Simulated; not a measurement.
**Tuning gaps by epitaxial strain**

Plane-wave DFT, PBE, scalar-relativistic PAW potentials, cutoff 420 eV, no spin-orbit coupling; no spin polarisation. Equal strain along a and b of the conventional cell, c and the atoms relaxed; gaps sought over the whole zone.

| crystal | strain: gap (eV) |
| --- | --- |
| GaP (F-43m) | -4.5 %: 1.141; -3.0 %: 1.315; -1.5 %: 1.481; +0.0 %: 1.583; +1.5 %: 1.343; +3.0 %: 1.111; +4.5 %: 0.887 |
| SiC (F-43m) | -3.0 %: 1.067; -2.0 %: 1.172; -1.0 %: 1.273; +0.0 %: 1.373; +1.0 %: 1.214; +2.0 %: 1.063; +3.0 %: 0.920 |
| ZnO (P6_3mc) | -6.0 %: 0.613; -4.0 %: 0.671; -2.0 %: 0.716; +0.0 %: 0.744; +2.0 %: 0.753; +4.0 %: 0.749; +6.0 %: 0.742 |
| TiPbO₃ (Pm-3m) | -4.5 %: 1.353; -3.0 %: 1.465; -1.5 %: 1.567; +0.0 %: 1.655; +1.5 %: 1.561; +3.0 %: 1.487; +4.5 %: 1.432 |

Question: What are the slopes on either side of zero strain, and why can they differ?

Answer: GaP (F-43m) +68 and -160; SiC (F-43m) +100 and -159; ZnO (P6_3mc) +14 and +5; TiPbO₃ (Pm-3m) +59 and -63 meV per % (over the first step on the compressive side, then on the tensile side; a positive slope means the gap grows as the plane is stretched). The slope drops from the first side to the second in GaP (F-43m), SiC (F-43m), TiPbO₃ (Pm-3m). The gap is the smallest distance between any valence top and conduction valley, so its slope drops where another pair takes over. In GaP (F-43m), SiC (F-43m), TiPbO₃ (Pm-3m) the shear part of the strain lowers the cubic symmetry and splits a degenerate band edge or a set of equal valleys, and whichever member moves into the gap sets it on each side of zero. Relaxations kept the strained cell's symmetry, so distortions at large strain weren't sought, and coherent films seldom hold more than 2 to 3 %. Splitting by shear is how strain cuts scattering and transport mass in Si and Ge channels; masses under strain weren't computed. The slope of one pair of band edges is as a rule more reliable than the Kohn–Sham gap, while the strain at which pairs cross shifts with the functional.

Spin-orbit coupling, left out, matters for the members with heavy elements.

Cost: about 15 core-minutes for the runs cited, on Intel Xeon Platinum 8488C (Sapphire Rapids), AMD EPYC 9R45 (Zen 5), Intel Xeon Platinum 8375C (Ice Lake) and other processors (shared hosts).